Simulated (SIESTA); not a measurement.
## LaSe under changes of volume

One of the cells (28.374 Å³/atom); the others are scaled copies at fixed shape and fractional positions:

```
CELL_PARAMETERS angstrom
0.00000 3.05007 3.05007
3.05007 0.00000 3.05007
3.05007 3.05007 0.00000
ATOMIC_POSITIONS crystal
La 0.00000 0.00000 0.00000
Se 0.50000 0.50000 0.50000
```

- Program: SIESTA 5.4.2
- Functional: PBE
- Potentials or basis: PseudoDojo 0.4 standard (PBE files)
- Basis: DZP (energy shift 0.002 Ry; radii capped at 9.5 bohr)
- Grid cutoff: 800 Ry
- Energy shift: 0.002 Ry
- k mesh: 8 × 8 × 8
- Occupations: fermi-dirac, width 0.05 eV
- Spin: no spin polarisation

```tsv
volume (Å³/atom)	energy over the lowest point (meV/atom)	pressure (GPa)
26.149	?	?
26.705	80.26	9.3
27.262	51.93	7.1
28.374	14.62	3.6
28.931	5.24	2.2
29.487	0.00	0.9
```

Question: What does the run at 26.149 Å³/atom give?

Answer: Energy over the lowest point 116.49 meV/atom; pressure 11.6 GPa.

Worked out: A Birch-Murnaghan fit of order 3 (a polynomial in V^(-2/3)) to the other rows has its minimum at 29.82 Å³/atom, just outside them, with B0 = V·E''(V) = 64 GPa and B' = 4.7. It gives 116.41 meV/atom at 26.149 Å³/atom, against the run's 116.49, and -dE/dV = 11.6 GPa, against 11.6.

Energies are extrapolated to zero smearing.

Caveats: semicore shells carry a single zeta, which can move pressures by several GPa and volumes by a few percent; the basis of atomic orbitals isn't converged, which shifts pressures, moduli and gaps.

Timing: 6 timed runs behind this (PBE single point; inputs of 2 atoms) took 51 to 60 s of wall time each (median 56 s), on one thread of Arm Neoverse V1. Launch command of the longest: `siesta < LaSe.fdf > LaSe.out 2>&1`. The hosts were shared, so the times are rough.
